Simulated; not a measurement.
**Debugging a calculation of Al$_{2}$O$_{3}$**

The input below was meant for crystalline Al$_{2}$O$_{3}$, with LDA, plane waves and PAW.

```yaml
crystal:
  lattice:
    - [1.500843248, 0.8665122532, 5.76671378]
    - [-1.500843248, 0.8665122532, 5.76671378]
    - [0.0, -1.7330245065, 5.76671378]
  atoms:
    - { symbol: Al, position: [0.80706128, 0.80706128, 0.80706128] }
    - { symbol: Al, position: [0.19349481, 0.19349481, 0.19349481] }
    - { symbol: O, position: [0.97182741, 0.97182741, 0.97182741] }
    - { symbol: O, position: [0.41787587, 0.41787587, 0.41787587] }
    - { symbol: O, position: [0.30673961, 0.30673961, 0.30673961] }
basis:
  ecutwfc: 420
kpoints:
  mp_grid: { grid: [12, 12, 12] }
hamiltonian:
  xc: lda
scf:
  occupations: { method: gaussian, width: 0.1 }
  max_iter: 51
output:
  forces: true
  stress: true
  eigenvalues: true
```

Command:

```bash
dft run input.yaml --threads 1 --pin off --max-ram 2560MiB --backend cpu --events-out ev --progress --plain --runs-dir out
```

The program printed (HF is the Harris–Foulkes energy, dr2 the density residual in eV):

```text
basis.fft_grid_basis auto: the FFT boxes are laid along the combinations [[1, 0, -1], [0, 1, -1], [0, 0, 1]] of the cell's own vectors, 3.002, 3.002 and 6.021 Å long. The dense box has 24×24×45 points. Along the cell's own vectors, as sized, it would have 45×45×45, 3.52 times as many. Of the 6 symmetry operations that the crystal satisfies within crystal.symmetry.tolerance (time reversal apart …
Pseudopotential: Al, paw, valence charge 3, recommended cutoff 420 eV (normal)
Pseudopotential: O, paw, valence charge 6, recommended cutoff 420 eV (normal)
Crystal: 5 atoms, lattice volume = 44.998 Å³
Basis set: ecut = 420 eV, 841 PW (Γ), FFT grids on a1−a3, a2−a3, a3
Bands: 17, of which v1, the nominal top of the filled ones, is band 12 counted from 1 (11 counted from 0)
Symmetry: 6 space group operations
Space group: R3m (ITA 160), of the structure as read, at distance tolerance 3.6e-5 Å
k-points: 189 of 1728 (time reversal used)
PAW frozen core: Al, regenerated for the run's functional, and the local potential with it (the file was generated under x = pbe(κ = 0.804, μ = 0.2195), c = pbe(β = 0.0667))
PAW frozen core: O, regenerated for the run's functional, and the local potential with it (the file was generated under x = pbe(κ = 0.804, μ = 0.2195), c = pbe(β = 0.0667))
Initial density: superposition of atomic densities, corrected by the library's trained network
SCF iter   1: HF=-2676.267884 eV  Δρ=1.87e-2  dr2=2.21e-1
SCF iter   2: HF=-2676.246751 eV  Δρ=9.31e-3  dr2=5.93e-2
SCF iter   3: HF=-2676.237034 eV  Δρ=1.85e-3  dr2=4.76e-3
SCF iter   4: HF=-2676.236435 eV  Δρ=5.33e-4  dr2=2.43e-4
SCF iter   5: HF=-2676.236396 eV  Δρ=1.56e-4  dr2=1.59e-5
SCF iter   6: HF=-2676.236393 eV  Δρ=3.69e-5  dr2=1.14e-6
SCF iter   7: F=-2676.236393 eV  HF=-2676.236393 eV  Δρ=9.25e-6  dr2=5.81e-8
SCF 1 converged in 7 iterations: F = -2676.236393 eV  dr2 = 5.81e-8
SCF converged after 7 iterations
Free energy (F): -2676.236393 eV
E sigma→0 (E₀):  -2676.226271 eV
Entropy (-TS):   -0.020243 eV (-4.049 meV/atom)
Fermi energy:    9.542430 eV
--- Forces (eV/Å), atoms counted from 1 ---
  atom   1  Al     0.00000000     0.00000000   -15.89562656
  atom   2  Al     0.00000000    -0.00000000    15.51822018
  atom   3  O      0.00000000    -0.00000000     0.71022647
  atom   4  O     -0.00000000    -0.00000000     3.92841423
  atom   5  O     -0.00000000     0.00000000    -4.26081104
--- Stress (GPa, compression-positive) ---
       76.844512       0.000000       0.000000
        0.000000      76.844512       0.000000
       -0.000000       0.000000      74.119424
  P = ⅓ Tr σ = 75.9361 GPa (759.361 kbar)
```

Problem. The run converged, but its numbers aren't those of the intended crystal and state. Why?

Solution. The fault is two atoms' positions swapped. Two unlike atoms sit on each other's sites. The cure is the atoms on their own sites.

Mended input, as a difference (which also takes the smearing and iteration limit of the reference run):

```diff
 crystal:
   atoms:
-    - { symbol: Al, position: [0.19349481, 0.19349481, 0.19349481] }
+    - { symbol: Al, position: [0.30673961, 0.30673961, 0.30673961] }
-    - { symbol: O, position: [0.30673961, 0.30673961, 0.30673961] }
+    - { symbol: O, position: [0.19349481, 0.19349481, 0.19349481] }
 scf:
-  occupations: { method: gaussian, width: 0.1 }
-  max_iter: 51
+  occupations: { method: gaussian, width: 0.02 }
```

Result of the mended run: a pressure of -3.91 GPa, a largest force of 0.019 eV/Å. The faulty run's energy lay 4.62 eV per atom higher.

Time of the mended run: 23 s on 1 thread of Arm Neoverse V1 (shared host), peak memory 0.41 GiB.

This form isn't the usual stable structure of the compound.